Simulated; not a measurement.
## Quadrupolar parameters in RbGeBr3

The cell is a computed structure from the Materials Project (it need not be an observed phase).

Space group Pna2_1 (No. 33); a = 8.2669, b = 7.6283, c = 11.3034 Å.

| site | Wyckoff | site symmetry | x | y | z |
| --- | --- | --- | --- | --- | --- |
| Rb | 4a | 1 | 0.4136 | 0.9665 | 0.7497 |
| Ge | 4a | 1 | 0.4660 | 0.4825 | 0.5205 |
| Br9 | 4a | 1 | 0.7882 | 0.3294 | 0.0394 |
| Br12 | 4a | 1 | 0.8178 | 0.2972 | 0.4664 |
| Br15 | 4a | 1 | 0.4940 | 0.4204 | 0.7392 |

One atom of each set is listed.

Computed with an electronic-structure code: DFT, PBE, plane waves and PAW, scalar-relativistic, 420 eV cutoff, Γ-centred 4×4×3 k-points, Fermi–Dirac smearing 0.02 eV.

C_Q = eQV_zz/h, which is 24.18 MHz for Q = 1 b and V_zz = 10²¹ V/m²; η = (V_xx − V_yy)/V_zz.

⁸⁷Rb: I = 3/2, Q = 133.5 mb; 73Ge: I = 9/2, Q = -196.0 mb; 79Br: I = 3/2, Q = 308.7 mb. Nuclear quadrupole moments: year-2017 set (Pyykkö).

| site | atoms | first shell | V_zz (10²¹ V/m²) | η | C_Q (MHz) |
| --- | --- | --- | --- | --- | --- |
| Rb | 4 | 9 Br at 3.53–4.22 Å | 0.69 | 0.64 | 2.24 |
| Ge | 4 | 3 Br at 2.53–2.55 Å; also 3 Br at 3.28–3.34 Å | -3.72 | 0.29 | 17.6 |
| Br9 | 4 | 1 Ge at 2.55 Å; also 1 Ge at 3.34 Å | 28.3 | 0.12 | 211 |
| Br12 | 4 | 1 Ge at 2.53 Å; also 1 Ge at 3.29 Å | 27.1 | 0.05 | 202 |
| Br15 | 4 | 1 Ge at 2.53 Å; also 1 Ge at 3.28 Å | 28.7 | 0.15 | 214 |

At Br9, Br12 and Br15 V_zz points along its bond to Ge (within 4°) in each case. At Ge V_zz stands upright on the plane through its three neighbours (within 7°).

Without spin–orbit coupling (the program notes it for Rb) the gradients can shift by some per cent, and by up to a factor of two, as the program warns.

The run took 3.6 min of wall time (3.6 min of CPU time) and 1.4 GiB at its peak, on 1 thread of Arm Neoverse V2 (aarch64; 8 cores open to the job, memory cap 2.5 GiB, no GPU), a shared host with a load of 0.4 a core.
